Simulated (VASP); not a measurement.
Here is a VASP 6.6.1 calculation.

File INCAR:

```
ALGO = Fast ; EDIFF = 1E-6
ENCUT = 520 ; GGA = PE
ISIF = 2 ; ISMEAR = -1
ISPIN = 2 ; LASPH = True
LCHARG = False ; LMAXMIX = 6
LORBIT = 11 ; LREAL = False
LWAVE = False ; MAGMOM = 7 7 0 0 0
NELM = 150 ; PREC = Accurate
SIGMA = 0.05
```

KPOINTS

```
k-points
0
Gamma
  8 8 5
```

The input POSCAR:

```
Eu2O3
1.0
    3.7882997899      0.0000000000      0.0000000000
   -1.8941498949      3.2807638552      0.0000000000
    0.0000000000      0.0000000000      5.8208371100
Eu O
2 3
Direct
    0.3333333333      0.6666666667      0.2424440900
    0.6666666667      0.3333333333      0.7575559100
    0.3333333333      0.6666666667      0.6511035700
    0.6666666667      0.3333333333      0.3488964300
    0.0000000000      0.0000000000      0.0000000000
```

Contents of KPOINTS_OPT:

```
path GMKGALHA,LM,KH
15
line-mode
reciprocal
 0.0000000000  0.0000000000  0.0000000000  G
 0.5000000000  0.0000000000  0.0000000000  M

 0.5000000000  0.0000000000  0.0000000000  M
 0.3333333333  0.3333333333  0.0000000000  K

 0.3333333333  0.3333333333  0.0000000000  K
 0.0000000000  0.0000000000  0.0000000000  G

 0.0000000000  0.0000000000  0.0000000000  G
 0.0000000000  0.0000000000  0.5000000000  A

 0.0000000000  0.0000000000  0.5000000000  A
 0.5000000000  0.0000000000  0.5000000000  L

 0.5000000000  0.0000000000  0.5000000000  L
 0.3333333333  0.3333333333  0.5000000000  H

 0.3333333333  0.3333333333  0.5000000000  H
 0.0000000000  0.0000000000  0.5000000000  A

 0.5000000000  0.0000000000  0.5000000000  L
 0.5000000000  0.0000000000  0.0000000000  M

 0.3333333333  0.3333333333  0.0000000000  K
 0.3333333333  0.3333333333  0.5000000000  H
```

Potentials or basis: VASP PAW PBE potentials, release 64 (Eu, O).

Run with:

```sh
$ cat potpaw_PBE.64/Eu/POTCAR potpaw_PBE.64/O/POTCAR > POTCAR
$ mpirun -np 1 vasp_std > vasp.out
```

**Question.** Estimate the largest force.

**Answer.** 0.098 eV/Å.

**Question.** Predict the band gap along the path.

**Answer.** None (metal or under the smearing width).

**Question.** What does it give for the net moment?

**Answer.** 12.00 μB per cell.

**Question.** Predict the site moments.

**Answer.** Eu +6.05; O -0.14, -0.19 μB.

Forces on the atoms (eV/Å):
```
Eu   0.000  0.000  0.098
Eu   0.000  0.000 -0.098
O    0.000  0.000 -0.031
O    0.000  0.000  0.031
O    0.000  0.000  0.000
```

Caveat: spin-orbit coupling is left out, which moves the levels of the heavy elements; without U or exact exchange the f levels are misplaced, which can close gaps and shift moments and volumes. The state reached can hang on the start; a lower one may exist.

The PBE band structure behind this (5 atoms in its input) took 21 min on one MPI rank of AMD EPYC 9R45 (Zen 5). The host was shared with other jobs.
